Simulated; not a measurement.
**YP: what changed settings do**

The reference input for the program (plane-wave DFT with PAW):

```yaml
crystal:
  lattice:
    - [0.0, 2.831, 2.831]
    - [2.831, 0.0, 2.831]
    - [2.831, 2.831, 0.0]
  atoms:
    - { symbol: "Y", position: [0.5, 0.5, 0.5] }
    - { symbol: P, position: [0.0, 0.0, 0.0] }
basis:
  ecutwfc: 420
kpoints:
  mp_grid: { grid: [8, 8, 8] }
hamiltonian:
  xc: pbe
scf:
  occupations: { method: gaussian, width: 0.1 }
output:
  forces: true
  stress: true
  eigenvalues: true
```

Command:

```bash
dft run input.yaml --threads 1 --pin off --max-ram 1331MiB --backend cpu --events-out ev --progress --plain --runs-dir out
```

The run converges in 6 SCF iterations on 29 irreducible k-points: pressure 0.33 GPa, no gap.

Settings here are deliberately varied, not converged. Each trial's input is given as a difference from the reference's; energies are extrapolated to zero smearing where there is one, and pressure is positive in compression. Charged cells sit in a uniform background, and their pressures hang on that convention.

Trial 1:

```diff
 basis:
-  ecutwfc: 420
+  ecutwfc: "18 Ry"
+  ecutrho_ratio: 6
 kpoints:
-  mp_grid: { grid: [8, 8, 8] }
+  mp_grid: { grid: [6, 6, 6] }
 hamiltonian:
-  xc: pbe
+  xc: r2scan
```

The run converges in 6 SCF iterations on 16 irreducible k-points: pressure 1.22 GPa (unreliable at so low a cutoff), no gap. It warns that the cutoff lies under the recommended one, 500 eV for these potentials.

Trial 2 (volume scaled):

```diff
 crystal:
   lattice:
-    - [0.0, 2.831, 2.831]
-    - [2.831, 0.0, 2.831]
-    - [2.831, 2.831, 0.0]
+    - [0.0, 2.8865239003, 2.8865239003]
+    - [2.8865239003, 0.0, 2.8865239003]
+    - [2.8865239003, 2.8865239003, 0.0]
+total_charge: -0.1
 basis:
-  ecutwfc: 420
+  ecutwfc: "18 Ha"
 kpoints:
-  mp_grid: { grid: [8, 8, 8] }
+  mp_grid: { grid: [3, 2, 7] }
 hamiltonian:
-  xc: pbe
+  xc: lda
+  dispersion: none
 scf:
-  occupations: { method: gaussian, width: 0.1 }
+  occupations: { method: tetrahedron }
```

The run converges in 6 SCF iterations on 22 irreducible k-points: pressure -10.01 GPa (with the neutralising background of the charged cell), no gap. It warns that the printed bands weren't solved further after the SCF; that the mesh lowers the symmetry; that forces and stress under tetrahedra may miss the energy's slope.

Trial 3:

```diff
 scf:
+  convergence: { dr2_threshold: "1e-9 eV" }
+relax:
+  adjacent_minimum: "off"
+  f_tol: 0.06
+  max_steps: 30
+  cell: { fix: [volume] }
```

The program refuses the input:

```text
Error: inconsistent input (relax.cell.fix, crystal.symmetry): fixing [volume] (`angles` and `shape` written out) leaves nothing of the cell free to relax: remove `relax.cell` for a fixed-cell relaxation, or fix less. These quantities alone would leave part of the cell free, but the crystal's symmetry holds that part …
```

Next try, with these keys changed back:

```diff
-relax:
-  adjacent_minimum: "off"
-  f_tol: 0.06
-  max_steps: 30
-  cell: { fix: [volume] }
```

The run converges in 7 SCF iterations on 29 irreducible k-points: the reference's energy to 0.01 meV per atom, pressure 0.33 GPa, no gap. It warns that the SCF threshold is loose for the stress.

Trial 4:

```diff
-basis:
-  ecutwfc: 420
+basis: {}
 kpoints:
-  mp_grid: { grid: [8, 8, 8] }
+  mp_grid: { grid: [2, 2, 2], shift: [0, 0, 0.5] }
 hamiltonian:
-  xc: pbe
+  xc: rpbe
 scf:
+  max_iter: 76
 output:
-  stress: true
+  stress: false
+magnetization:
+  spin_polarized: true
+  noncollinear: true
```

The program refuses the input:

```text
Error: inconsistent input (magnetization.noncollinear, magnetization.spin_polarized): are mutually exclusive — non-collinear runs carry the full vector magnetisation; drop spin_polarized
```

Next try, with these keys changed back:

```diff
-magnetization:
-  spin_polarized: true
-  noncollinear: true
```

The run converges in 6 SCF iterations on 2 irreducible k-points: gap on the sampled k-points 2.89 eV (the reference is a metal, so it comes from the sampling or the changed settings). It warns that the mesh lowers the symmetry.

Trial 5:

```diff
 hamiltonian:
-  xc: pbe
+  xc: pbesol
+  hubbard: { sites: [{ species: "Y", l: d, u_eff: 1.3 }], projectors: atomic }
```

The run converges in 7 SCF iterations on 29 irreducible k-points: pressure -1.50 GPa, no gap. It warns that the count of filled bands differs between k-points. Under a U the state reached may not be the lowest.

Trial 6:

```diff
 kpoints:
-  mp_grid: { grid: [8, 8, 8] }
+  mp_grid: { grid: [2, 2, 2] }
 hamiltonian:
-  xc: pbe
+  xc: lda
 scf:
-  occupations: { method: gaussian, width: 0.1 }
+  occupations: { method: tetrahedron }
+  mixing: { ndim: 4, preconditioner: kerker_dos }
+  initial_density: { chi_scale: 0, normalization: atom }
+  max_iter: 82
 output:
+  optics: { e_range: [0, 10], sigma: 0.2 }
```

The run converges in 10 SCF iterations on 3 irreducible k-points: pressure -2.26 GPa, no gap. It warns that the printed bands weren't solved further after the SCF; that optics were asked on partly filled bands; that forces and stress under tetrahedra may miss the energy's slope.

Trial 7 (origin moved):

```diff
 crystal:
   atoms:
-    - { symbol: "Y", position: [0.5, 0.5, 0.5] }
-    - { symbol: P, position: [0.0, 0.0, 0.0] }
+    - { symbol: "Y", position: [0.527, 0.923, 0.835] }
+    - { symbol: P, position: [0.027, 0.423, 0.335] }
+total_charge: -0.5
 basis:
+  ecutrho_ratio: 6
 kpoints:
-  mp_grid: { grid: [8, 8, 8] }
+  mp_grid: { grid: [8, 3, 4] }
 hamiltonian:
+  hubbard: { sites: [{ species: "Y", l: d, u_eff: 0.89 }] }
 scf:
-  occupations: { method: gaussian, width: 0.1 }
+  occupations: { method: cold, width: "0.005 Ry" }
+  n_extra_bands: 2
+  convergence: { dr2_threshold: "1e-8 eV" }
```

The run converges in 8 SCF iterations on 50 irreducible k-points: pressure -8.53 GPa (with the neutralising background of the charged cell), no gap. It warns that the count of filled bands differs between k-points; that the SCF threshold is loose for the stress; that the mesh lowers the symmetry.

Trial 8:

```diff
 kpoints:
-  mp_grid: { grid: [8, 8, 8] }
+  mp_grid: { grid: [1, 1, 1] }
+  band_path: { path: [[0, 0, 0], [0.5, 0, 0], [0.5, 0.5, 0.5]], npoints: 8 }
 hamiltonian:
+  hubbard: { sites: [{ species: "Y", l: d, u_eff: 2.5 }] }
+  dispersion: d2
 scf:
+  max_iter: 63
```

The program refuses the input:

```text
Error: YAML parse error: error: line 17 column 15: hamiltonian.dispersion: `d2` is not `none`, `rvv10`, `d3bj`, `d3bjatm`, `d4` or a map `{method: …, s8: …, a1: …, a2_bohr: …}` (numbers without units, a2 in bohr) or `{method: …, functional: …}`
```

Next try, with these keys changed back:

```diff
 hamiltonian:
-  dispersion: d2
```

The run converges in 14 SCF iterations on 1 irreducible k-point: pressure 47.75 GPa.

Trial 9:

```diff
 basis:
-  ecutwfc: 420
+  ecutwfc: "44 Ry"
 kpoints:
-  mp_grid: { grid: [8, 8, 8] }
+  mp_grid: { kspacing: 1.4 }
 scf:
+  mixing: { algorithm: msr1, ndim: 3, preconditioner: none }
+  initial_density: { chi_scale: 0, normalization: atom }
+  max_iter: 66
```

The run converges in 8 SCF iterations on 3 irreducible k-points: energy 496 meV per atom above the reference, pressure -0.55 GPa, no gap.

Trial 10:

```diff
 basis:
-  ecutwfc: 420
+  ecutwfc: 270
 kpoints:
-  mp_grid: { grid: [8, 8, 8] }
+  mp_grid: { grid: [4, 4, 4], shift: [0.5, 0.5, 0.5] }
 scf:
-  occupations: { method: gaussian, width: 0.1 }
+  occupations: { method: tetrahedron_uncorrected }
+  max_iter: 100
 output:
+  populations: true
+accuracy: medium
+magnetization:
+  spin_polarized: true
```

The run converges in 10 SCF iterations on 10 irreducible k-points: energy 58.2 meV per atom above the reference, pressure 0.61 GPa, gap on the sampled k-points 0.76 eV (the reference is a metal, so it comes from the sampling or the changed settings), cell moment 0.00 μB. It warns that the printed bands weren't solved further after the SCF; that the cutoff lies under the recommended one, 420 eV for these potentials; that no starting moments were given; that the mesh lowers the symmetry.

Wall times with 2 atoms in the input, where recorded: RPBE single point, 1.3 s; PBE single point (4 runs), 1.4 to 2.4 s each; PBEsol+U single point, 2.2 s; r2SCAN single point, 2.3 s; LDA single point (2 runs), 2.8 to 3.3 s each; PBE+U single point (2 runs), 2.4 to 7.1 s each. They ran on one thread (processor not recorded). The times give a sense of scale, and aren't a controlled comparison. The program was a development build.
